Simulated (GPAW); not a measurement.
Runs of GPAW 26.7.0 on MnSe. Symmetry: F-43m, No. 216, cubic system. Conventional cell: a = 5.820 Å, b = 5.820 Å, c = 5.820 Å, α = 90.00°, β = 90.00°, γ = 90.00°. Se (site symmetry -43m) is surrounded by 4 Mn at 2.52 Å. Mn (site symmetry -43m) has 4 Se at 2.52 Å as nearest neighbours. 

```tsv
task	level	potentials or basis	U	k mesh	cutoff (eV)	smearing	kernel	eta	response ecut	domega0	response k mesh	grid spacing	gap on the mesh (eV)	pressure (GPa)	moment (μB)
hyperfine couplings	PBEint+U	PAW data sets generated in the run's folder for this functional, pw	Mn d U = 2 eV	8 × 8 × 8	600	fermi-dirac 0.05 eV	-	-	-	-	-	-	(a)	4.0	5.00
single point	LDA+U	the program's PAW data sets (release 1.2.1) made for this functional, pw	Mn d U = 5 eV	6 × 6 × 6	500	fermi-dirac 0.01 eV	-	-	-	-	-	-	0.86	(b)	5.00
hyperfine couplings	LDA+U	PAW data sets generated in the run's folder for this functional, pw	Mn d U = 1 eV	8 × 8 × 8	600	fermi-dirac 0.05 eV	-	-	-	-	-	-	none	-0.9	4.94
hyperfine couplings	RPBE	the program's PAW data sets (release 1.2.1) made for this functional, lcao:dzp	-	8 × 8 × 8	-	fermi-dirac 0.05 eV	-	-	-	-	-	0.16 Å	none	-	4.94
hyperfine couplings	PBE	GPAW PAW data sets (gpaw-data 1.2.1), lcao:dzp	-	8 × 8 × 8	-	fermi-dirac 0.05 eV	-	-	-	-	-	0.16 Å	none	-	4.89
energy-loss spectrum	LDA+U	the program's PAW data sets (release 1.2.1) made for this functional, pw	Mn d U = 5 eV	6 × 6 × 6	500	fermi-dirac 0.001 eV	RPA	0.2 eV	70 eV	0.1 eV	12 × 12 × 12	-	0.86	-	5.00
```

Alike in all rows: spin collinear, ferromagnetic start; cell as given.

Problem. Fill in the values left out.

Solution. (a) 0.48; (b) 2.8.

Caveats: a cell with one magnetic atom can't hold antiferromagnetic order, which such compounds often take; the dipolar part lacks the spin inside other atoms' spheres (some runs); the basis of atomic orbitals isn't converged, which shifts pressures, moduli and gaps (some runs); semilocal functionals often make such compounds metallic where correlation or magnetic order opens a gap, which also shifts bond lengths (some runs); the cutoff is short for stress and forces, so pressures can be off by a GPa or more (some runs); the highest transitions drop out of the frequency grid (some runs).

A k mesh can miss the band edges, and the runs leave out spin-orbit coupling on Se.

A gap of «none» marks a metal or a gap under the smearing width.

Run times: 6 timed runs behind this (inputs of 2 atoms) needed 17 s to 5.8 min of wall time each (median 1.9 min), on one thread of Arm Neoverse V2. Among them: LDA+U single point, 17 s. The hosts were shared with other jobs, which can slow a run.
